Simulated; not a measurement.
WSeS (P-6m2) from a database of computed structures, relaxed with r2SCAN+rVV10 in a plane-wave code. Space group P-6m2 (No. 187), hexagonal; a = 3.232 Å, c = 12.825 Å in the conventional setting, 19.34 Å³ an atom. W has 6 S at 2.42 Å; W has 6 Se at 2.52 Å; Se has 3 W at 2.52 Å; S has 3 W at 2.42 Å.

The axes x, y and z are those of this cell:
```
W Se S
1.0
     3.23202    0.00000    0.00000
    -1.61601    2.79901    0.00000
     0.00000    0.00000   12.82475
W Se S
2 2 2
Cartesian
  0.0000 0.0000 0.6536
  0.0000 1.8660 7.0652
  0.0000 0.0000 8.7555
  0.0000 0.0000 5.3750
  0.0000 1.8660 -0.8888
  0.0000 1.8660 2.1960
```

Unstrained: PBE gives an indirect gap of 0.777 eV, from Γ to K; the least direct gap is 0.867 eV at K. r2SCAN gives an indirect gap of 0.847 eV, from Γ to K; the least direct gap is 0.971 eV at K. HSE06 gives an indirect gap of 1.184 eV, from Γ to K; the least direct gap is 1.274 eV at K. Meshes: PBE 12×12×2, r2SCAN 12×12×2, HSE06 6×6×2. Strains are changes of length per length. After each strain the atoms were relaxed again with r2SCAN+rVV10 within the symmetry that the strain leaves, so tilts or polar shifts that break it weren't tested; points keep the names that they have in the unstrained zone. The values are computed, spin-unpolarised, and not measurements.

Question: Apply isotropic +1.92 % on every length. How far does the gap move, against the unstrained cell?

Answer: PBE: the gap goes from 0.777 to 0.475 eV (-0.302 eV). r2SCAN: the gap goes from 0.847 to 0.535 eV (-0.312 eV). HSE06: the gap goes from 1.184 to 0.854 eV (-0.330 eV).

Question: Estimate what uniaxial +4.93 % along y, other directions held does to the gap.

Answer: PBE: the gap goes from 0.777 to 0.335 eV (-0.442 eV); the edges go from Γ → K to Γ → (0.320, 0.339, 0). r2SCAN: the gap goes from 0.847 to 0.390 eV (-0.457 eV); the edges go from Γ → K to Γ → (0.320, 0.339, 0). HSE06: the gap goes from 1.184 to 0.701 eV (-0.483 eV); the edges go from Γ → K to Γ → (0.320, 0.339, 0).

No spin-orbit coupling is included; it can move band edges with weight on the heavy atoms by tenths of an eV.

Where an edge lies off the special points, it is a point of the mesh or the k point where a search put PBE's edge or least direct gap, reused for the other functionals, whose own edges may lie a little apart.

Coordinates of k points refer to the reciprocal vectors of the primitive cell of the runs.

The meshes of the hybrids are coarse, so their gaps aren't converged to the digits shown.

Wall times with 6 atoms in the input: PBE single point (3 runs), 5.5 to 9 s each; r2SCAN single point (3 runs), 12 to 21 s each; HSE06 single point (3 runs), 91 s to 2.4 min each. They ran on 4 threads of AMD EPYC 7R43 (Zen 3). Launch command: `dft run input.yaml --threads 4 --pin off --max-ram 4608MiB --backend cpu --events-out ev --progress --plain --runs-dir out`. The times give a sense of scale, and aren't a controlled comparison. The hosts were shared, so the times are rough. The program was a development build.
